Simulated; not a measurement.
Space group P-6m2 (No. 187). a = 4.269 Å, b = 4.269 Å, c = 4.741 Å, α = 90.00°, β = 90.00°, γ = 120.00°
```
atom site symmetry x y z
  Sr    1a      -6m2  0.0000  0.0000  0.0000
  Al    1f      -6m2  0.6667  0.3333  0.5000
  Si    1d      -6m2  0.3333  0.6667  0.5000
```

Equation of state of this SrAlSi structure (not necessarily the ground state), with shape and atoms relaxed at each volume where symmetry leaves them free. It has no gap at any of these volumes. These are results of DFT PBE, scalar-relativistic, plane waves, PAW, not measurements.

Cutoff 420 eV; k points 12×12×10 on the computed 3-atom cell (Γ-centred); Gaussian smearing, width 0.10 eV; no spin polarisation.

| V (Å³/atom) | E − E(largest V) (meV/atom) | P (GPa) |
| --- | --- | --- |
| 21.946 | 35.30 | 8.04 |
| 22.694 | 3.75 | 5.55 |
| 23.442 | -17.00 | 3.41 |
| 24.191 | -28.47 | 1.58 |
| 24.939 | -32.04 | 0.00 |
| 25.687 | -28.81 | -1.35 |
| 26.435 | -19.74 | -2.50 |
| 27.433 | 0.00 | -3.78 |

Q: Fit a third-order Birch–Murnaghan equation to E(V).

A: V0 = 24.94 Å³/atom, B0 = 48 GPa, B0' = 4.1.

Wall-clock times with 3 atoms in the input, where recorded: PBE cell relaxation, 42 s; PBE fixed-volume relaxation (7 runs), 40 to 60 s each. They ran on one thread (processor not recorded). Each time covers all that its run computed. The program was a development build.
